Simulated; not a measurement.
TeRh (P6_3/mmc) under several functionals

Plane-wave DFT with scalar-relativistic PAW potentials. The same structure was relaxed (cell and atoms, symmetry kept) in separate runs at each level. No spin polarisation.

| level | cutoff (eV) | k mesh | V (Å³/atom) | a (Å) | c (Å) | B0 (GPa) |
| --- | --- | --- | --- | --- | --- | --- |
| PBEsol | 420 | 12×12×8 | 19.484 | 4.008 | 5.603 | 145 |
| r2SCAN | 500 | 12×12×8 | 19.979 | 4.020 | 5.709 | 134 |
| PBE | 420 | 12×12×8 | 20.349 | 4.062 | 5.696 | – |

Task: Where does PBE+D3(BJ) (420 eV, k mesh 12×12×8) fall?

Result: V (Å³/atom) 19.618, a (Å) 4.011, c (Å) 5.633. Its volume is between those of PBEsol and r2SCAN. The usual order of volumes, PBEsol < PBE, holds here (19.484, 20.349 Å³/atom). As a rule PBEsol, built on the gradient expansion of slowly varying densities, lies between LDA and PBE; PBE's stronger gradient term for exchange weakens bonds. Adding D3 to PBE changes the volume by -3.6 %; the term is attractive, so it pulls cells in. In metals the pairwise form ignores screening by the conduction electrons, so it can pull in too far. r2SCAN lies 1.8 % under PBE in volume. B0 goes from 144.7 to 133.9 GPa as the volume grows by 2.5 %; on one curve with B' = 5.1 the volume alone, B ∝ V^(−B'), would give 127.5 GPa, and the rest of the difference is the functional's own stiffness.

Time and hardware: 19 of the runs behind this (inputs of 4 atoms) took 31 s to 3.9 min of wall time each (median 79 s), on one thread of Arm Neoverse V1 or Arm Neoverse V2. Of these: PBEsol fixed-volume relaxation (7 runs), 31 to 49 s each; r2SCAN cell relaxation, 3.9 min. The times give a sense of scale, and aren't a controlled comparison. The hosts were shared, and the program was a development build.
